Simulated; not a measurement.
## Point defect: C interstitial in GeSe

Level of theory: DFT PBE, scalar-relativistic, plane waves, PAW. (420 eV cutoff, 2×2×2 k-mesh, shifted by half a step, Gaussian smearing of 0.01 eV, no spin polarisation)

Host crystal, relaxed:

```
CELL_PARAMETERS angstrom
11.19414 0.00000 0.00000
0.00000 3.87972 0.00000
0.00000 0.00000 4.53425
ATOMIC_POSITIONS crystal
Ge 0.12666 0.25000 0.12069
Ge 0.87334 0.75000 0.87931
Ge 0.37334 0.75000 0.62069
Ge 0.62666 0.25000 0.37931
Se 0.85256 0.25000 0.49934
Se 0.14744 0.75000 0.50066
Se 0.64744 0.75000 0.99934
Se 0.35256 0.25000 0.00066
```

Supercell of 32 atoms, rows in host cell vectors: 0 2 1; 0 -2 1; 1 0 0. Atoms relax at the host's cell from a start displaced at random by 0.06 Å near the defect, so other minima may exist. The cell is small, so energies carry finite-size errors of tenths of an eV. The host's Kohn–Sham gap is 0.88 eV. Atoms are taken from and returned to the elements' standard states.

Defect: C interstitial set at (0.062, 0.250, 0.650) of the host cell. In charge 0 some atom moved by up to 0.9 Å, so the relaxed defect can differ in kind from the start. Before relaxation its nearest neighbours are 1 Ge at 2.25 Å, 2 Se at 2.26 Å, 1 Se at 2.45 Å, 1 Ge at 2.50 Å.

```tsv
charge	E_f at the valence band top (eV)	moment (μB)	largest move (Å)	atoms near the site
0	4.36	0.00	0.87	1 Se at 1.94 Å, 1 Se at 2.02 Å, 1 Ge at 2.04 Å, 1 Ge at 2.14 Å
```

Run times: 5 of the runs behind this (inputs of 2 to 33 atoms) took 1.4 s to 17 min of wall time each (median 9.8 s), on 1 to 4 threads of Arm Neoverse V1 or Arm Neoverse V2 (where recorded). For example: PBE single point (32 atoms), 18 s on 4 threads; PBE relaxation (33 atoms), 17 min on 4 threads. The times give a sense of scale, and aren't a controlled comparison. Some machines were shared with other jobs. The program was a development build.
